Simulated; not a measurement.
# Ba₂NCl: what symmetry allows forces and stress to be

```xyz
4
Lattice="2.2254 1.2848 7.5491 -2.2254 1.2848 7.5491 0.0000 -2.5697 7.5491" Properties=species:S:1:pos:R:3 pbc="T T T"
Ba    0.0000    0.0000    5.3256
Ba    0.0000    0.0000   17.3218
N     0.0000    0.0000   11.3237
Cl    0.0000    0.0000    0.0000
```

Computed with an electronic-structure code, DFT PBE, scalar-relativistic, plane waves, PAW.

Cutoff 420 eV; k points 9×9×9 on the computed 4-atom cell (Γ-centred); Gaussian smearing, width 0.02 eV; no spin polarisation.

This distorted cell has space group R-3m, with 12 operations.

Problem. Without a calculation: in which directions can each atom feel a force?

Solution. A force must be left unchanged by every operation that keeps its atom in place, so it lies in the space that those operations leave fixed. Atoms that the group maps onto each other feel forces of one size.
| atom | site symmetry | operations at the site | equivalent to atom | allowed force (Cartesian) |
| --- | --- | --- | --- | --- |
| Ba1 | 3m | 6 | 1 | along (0.00, 0.00, 1.00) |
| Ba2 | 3m | 6 | 1 | along (0.00, 0.00, 1.00) |
| N3 | -3m | 12 | 3 | none |
| Cl4 | -3m | 12 | 4 | none |

That leaves 1 independent force component of 12. A relaxation in this cell that keeps the symmetry moves the atoms in these directions alone.

Problem. And the stress tensor?

Solution. It must be invariant under the point group, which leaves 2 independent components: yz, xz, xy vanish; xx = yy.

Problem. Do the computed values obey this?

Solution. Yes. Forces (eV/Å):
```
Ba1  0.000  0.000 -0.852
Ba2  0.000  0.000  0.852
N3   0.000  0.000  0.000
Cl4  0.000  0.000  0.000
```

Stress (GPa, compression positive, xx yy zz yz xz xy): -5.45 -5.45 -3.32 0.00 0.00 0.00. The program imposes the same operations on density, forces and stress, so this confirms the analysis and is no independent test of the calculation.

Timing: the PBE single point behind this (4 atoms in its input) needed 14 s (wall time) on one thread (processor not recorded). Launch command: `dft run input.yaml --threads 1 --pin off --max-ram 1331MiB --backend cpu --events-out ev --progress --plain --runs-dir out`. The program was a development build.
